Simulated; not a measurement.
**Relativity in GaNi**

```yaml
crystal:
  lattice:
    - [2.88600, 0.00000, 0.00000]
    - [0.00000, 2.88600, 0.00000]
    - [0.00000, 0.00000, 2.88600]
  atoms:
    - { symbol: Ga, position: [0.00000, 0.00000, 0.00000] }
    - { symbol: Ni, position: [0.50000, 0.50000, 0.50000] }
```

Atoms are numbered in the order listed.

The geometry is COD entry 1523760, unchecked; take it as a test cell.

One fixed cell is solved with PBE by frozen-core PAW under different relativistic treatments. Pressure is positive in compression.

Sampling and basis: a Γ-centred 11×11×11 k mesh, Fermi–Dirac smearing of 0.05 eV, cutoff 420 eV, spin-polarised from start moments Ni2 1.5 μB (the moments died away, and the run ended non-magnetic).

```
                 setting  P (GPa)  lowest level at Γ above −25 eV, from the valence-band top or, without a gap, the Fermi level (eV)
     scalar-relativistic     5.46                                                                                                  ?
with spin–orbit coupling     5.47                                                                                                  ?
```

Question: What belongs in the row "scalar-relativistic", column "lowest level at Γ above −25 eV, from the valence-band top or, without a gap, the Fermi level (eV)"?

Answer: -15.27.

Question: Give the missing entry: row "with spin–orbit coupling", column "lowest level at Γ above −25 eV, from the valence-band top or, without a gap, the Fermi level (eV)".

Answer: -15.40.

Of two timed runs behind this (inputs of 2 atoms), the shorter took 36 s of wall time and the longer 2.3 min, on one thread (processor not recorded). The program was a development build.
